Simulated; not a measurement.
Theory: DFT PBE, scalar-relativistic, plane waves, PAW. Settings: cutoff 420 eV, Γ-centred meshes spaced at most about 0.3 Å⁻¹, and about 0.25 Å⁻¹ or finer for metals (2π included), Gaussian smearing. Spin is collinear.

These are static total energies at zero pressure.

Problem. Which of these relaxed structures of Fe₃B is the lowest in energy?
1.
(parallel moments up to 2.2 μB, with smaller opposite ones on B)
Space group Pm-3m (No. 221). a = 3.416 Å, b = 3.416 Å, c = 3.416 Å, α = 90.00°, β = 90.00°, γ = 90.00°
```tsv
atom	site	symmetry	x	y	z
Fe	3c	4/mm.m	0.0000	0.5000	0.5000
B	1a	m-3m	0.0000	0.0000	0.0000
```

2.
(parallel moments up to 2.0 μB, with smaller opposite ones on B)
Space group Pnma (No. 62). a = 5.403 Å, b = 6.647 Å, c = 4.370 Å, α = 90.00°, β = 90.00°, γ = 90.00°
| atom | site | symmetry | x | y | z |
| --- | --- | --- | --- | --- | --- |
| B | 4c | .m. | 0.3819 | 0.7500 | 0.5745 |
| Fe | 4c | .m. | 0.9812 | 0.2500 | 0.6165 |
| Fe | 8d | 1 | 0.6748 | 0.5554 | 0.6493 |

Solution. 2. The other, cell 1, lies 0.32 eV/atom higher. Forms: cell 2 Pnma; cell 1 Cu3Au (L1_2) type, Pm-3m. Counting Fe atoms around B (those within 1.25 times the shortest such distance or 1.15 times the sum of covalent radii, 1.27 where that leaves under three; a plus sign parts nearer from farther groups): cell 2 has B 8+1; cell 1 has B 12. Origin: cell 1, invented; cell 2, reached from a Materials Project cell.

The magnetic state reached may not be the lowest. Cells relaxed within their symmetry can be saddle points. Some candidate types were left out of the draw beforehand, so a known form may be missing.
